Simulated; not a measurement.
Take a crystal in which Ga has been replaced by Sc on all its sites, with the cell rescaled by a rough guess (in some cases also distorted within its space group) and nothing relaxed:

```
CELL_PARAMETERS angstrom
3.76860 0.00000 0.00000
0.00000 3.76860 0.00000
0.00000 0.00000 3.76860
ATOMIC_POSITIONS crystal
Mg 0.50000 0.50000 0.50000
Sc 0.00000 0.00000 0.00000
```

Level of theory: DFT PBE, scalar-relativistic, plane waves, PAW.

Plane waves to 420 eV, a k mesh through Γ of 12×12×12 on the computed 2-atom cell and Gaussian smearing (0.10 eV); no spin polarisation.

Will this cell want to expand or contract, and how hard?

The pressure is -5.3 GPa (positive in compression), so the cell would contract.

Is it a metal on this mesh?

Yes, a band crosses the Fermi level.

What is its energy against the elements in their standard states?

+0.025 eV/atom at this unrelaxed geometry, with the elements in the same functional.

Time and hardware: 3 timed runs behind this (inputs of 2 atoms) took 3.3 to 8.8 s of wall time each, on one thread (processor not recorded). Among them: PBE single point, 3.3 s. The program was a development build.
